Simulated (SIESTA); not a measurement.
The system is Cr.

```
CELL_PARAMETERS angstrom
1.14705 -2.46703 0.00000
1.14705 2.46703 0.00000
0.00000 0.00000 4.06431
ATOMIC_POSITIONS crystal
Cr 0.87053 0.12947 0.75000
Cr 0.12947 0.87053 0.25000
```

This isn't the form of Cr at room conditions, which is bcc.

Base run:

- Program: SIESTA 5.4.2
- Functional: PBE
- Potentials or basis: PseudoDojo 0.4 standard (PBE files)
- Basis: DZP (energy shift 0.003 Ry; two zetas on semicore shells)
- Grid cutoff: 800 Ry
- Energy shift: 0.003 Ry
- k mesh: 9 × 9 × 5
- Occupations: fermi-dirac, width 0.05 eV
- Spin: collinear spin, ferromagnetic start
- Starting moments: [3.0, 3.0] μB
- Fixed moment: 4 μB

Its results: pressure 33.2 GPa; site moments Cr +2.00 μB; largest force 0.507 eV/Å.

Task: The run is repeated on the same cell with these changes: fixed moment from 4 μB to 3 μB. What comes out?

Result: Pressure 22.5 GPa; site moments Cr +1.50 μB; largest force 0.378 eV/Å.

Caveats: the moment is held away from its start; the basis of atomic orbitals isn't converged, which shifts pressures, moduli and gaps; the total moment is fixed, so each spin has its own Fermi level; the pressure on the cell as given is tens of GPa (some runs).

Run times: of two timed runs behind this (PBE single point; inputs of 2 atoms), the shorter took 3.7 min of wall time and the longer 4.1 min, on one thread of Intel Xeon 6975P-C (Granite Rapids). Launch command: `siesta < Cr.fdf > Cr.out 2>&1`. The hosts were shared with other jobs.
